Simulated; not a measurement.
TiAs: the effect of functional

The system is TiAs.

```
As Ti
1.0
     3.68019    0.00000    0.00000
    -1.84009    3.18714    0.00000
     0.00000    0.00000    6.02367
As Ti
2 2
Direct
  0.33333 0.66667 0.25000
  0.66667 0.33333 0.75000
  0.00000 0.00000 0.00000
  0.00000 0.00000 0.50000
```

The cell is a database's computed one.

Alike in all runs:

| Item | Value |
| --- | --- |
| Program | unnamed code |
| Task | band structure |
| Potentials or basis | all-electron LAPW, scalar-relativistic |
| Cutoff | 244 eV (chosen from the basis error) |
| Basis error allowed | 0.002 eV/atom |
| k mesh | 8 × 8 × 5 |
| Occupations | fermi-dirac, width 0.05 eV |
| Spin | no spin polarisation |

```csv
functional,pressure (GPa)
PBEsol,-3.5
LDA,-6.7
r2SCAN,?
```

**Question.** What does the run with functional r2SCAN give?

**Answer.** Pressure -0.2 GPa.

Wall times with 4 atoms in the input: LDA band structure, 19 s; PBEsol band structure, 19 s; r2SCAN band structure, 23 s. They ran on 2 threads of Arm Neoverse V2. This isn't a like-for-like benchmark. The hosts were shared with other jobs. The program was a development build.
